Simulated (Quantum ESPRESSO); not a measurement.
GeSe:

```xyz
8
Lattice="10.7900 0.0000 0.0000 0.0000 3.8200 0.0000 0.0000 0.0000 4.3800" Properties=species:S:1:pos:R:3 pbc="T T T"
Se    1.5969    0.9550    2.2031
Se    6.9919    0.9550    4.3669
Se    3.7981    2.8650    0.0131
Se    9.1931    2.8650    2.1769
Ge    9.4844    0.9550    0.4643
Ge    4.0894    0.9550    1.7257
Ge    6.7006    2.8650    2.6543
Ge    1.3056    2.8650    3.9157
```

```yaml
Program: Quantum ESPRESSO 7.5
Task: single point
Functional: PBE
Potentials_or_basis: SSSP 1.3 efficiency PBE
Cutoff: 748 eV
Density_cutoff: 5987 eV
k_mesh: 3 × 7 × 6
Occupations: fermi-dirac, width 0.05 eV
Spin: no spin polarisation
```

On this cell: pressure 3.2 GPa; largest force 0.257 eV/Å; band gap on the k mesh 0.63 eV, indirect (least direct gap 0.73 eV).

The same run follows on a disturbed copy (atoms moved at random, drawn with an rms of 0.05 Å):

```xyz
8
Lattice="10.7900 0.0000 0.0000 0.0000 3.8200 0.0000 0.0000 0.0000 4.3800" Properties=species:S:1:pos:R:3 pbc="T T T"
Se    1.5569    0.9832    2.2314
Se    6.9531    0.9536    4.3723
Se    3.7733    2.8297    0.0083
Se    9.1400    2.8505    2.1362
Ge    9.4737    0.9552    0.4960
Ge    4.0780    0.9587    1.7106
Ge    6.6724    2.9050    2.6820
Ge    1.2974    2.8699    3.9022
```

What changes?

The energy moves by +4.7 meV/atom; pressure 3.7 GPa; largest force 0.561 eV/Å; band gap on the k mesh 0.68 eV, indirect (least direct gap 0.75 eV).

Forces on the atoms (eV/Å):
```
Se  -0.094 -0.175 -0.310
Se  -0.092  0.117  0.075
Se   0.306  0.214 -0.047
Se   0.336  0.092  0.440
Ge   0.140 -0.059 -0.362
Ge   0.106 -0.120  0.091
Ge  -0.351 -0.151 -0.146
Ge  -0.351  0.082  0.260
```

Stress tensor (GPa, compression positive):
```
3.68 0.14 0.04
0.14 3.76 0.21
0.04 0.21 3.60
```

Caveats: an odd mesh through Γ misses points on the zone boundary, where band edges often lie.

Of two timed runs behind this (PBE single point; inputs of 8 atoms), the shorter took 2.4 min of wall time and the longer 4.7 min, on 2 MPI ranks of Intel Xeon Platinum 8488C (Sapphire Rapids). Launch command of the longer: `OMP_NUM_THREADS=1 mpirun -n 2 pw.x -nk 2 -in pw.in > pw.out`. The hosts were shared, so the times are rough.
